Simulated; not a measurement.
# Property card for GaBi

Level of theory: DFT PBE, scalar-relativistic, plane waves, PAW.

Cutoff 420 eV; k points 12×12×12 on the computed 2-atom cell (Γ-centred); Gaussian smearing, width 0.10 eV; no spin polarisation.

The structure is relaxed at this level of theory with its symmetry kept. Whether it is the stable form of this composition wasn't checked.

Space group F-43m (No. 216). a = 6.454 Å, b = 6.454 Å, c = 6.454 Å, α = 90.00°, β = 90.00°, γ = 90.00°
```tsv
atom	site	symmetry	x	y	z
Ga	4d	-43m	0.2500	0.2500	0.7500
Bi	4a	-43m	0.0000	0.0000	0.0000
```

```json
{"Space group": "F-43m (No. 216)", "Volume per atom": "33.60 Å³", "Formation energy from the elements' standard states (uncorrected)": "+0.005 eV/atom", "Kohn–Sham band gap": "none (metal)", "Density of states at the Fermi level": "0.18 states/eV per cell (so small that it hangs on the mesh: a semimetal, or crossings between mesh points)", "Löwdin character within 0.5 eV of the Fermi level": "Bi 6p 54 %, Ga 4p 28 %, Ga 4s 11 %", "Bulk modulus": "36 GPa", "Its pressure derivative": "4.7", "Bader charges (e)": "Ga (1 in the cell) 0.21, Bi (1 in the cell) -0.21"}
```

Spin-orbit coupling is left out, which matters for the bands of heavy elements.

Timing: 11 of the runs behind this (inputs of 2 to 4 atoms) needed 7.5 to 56 s of wall time each (median 9.7 s), on one thread of Arm Neoverse V1 (where recorded). Of these: PBE single point (8 runs), 7.5 to 56 s each; PBE cell relaxation, 46 s. This isn't a like-for-like benchmark. Some hosts were shared, and the program was a development build.
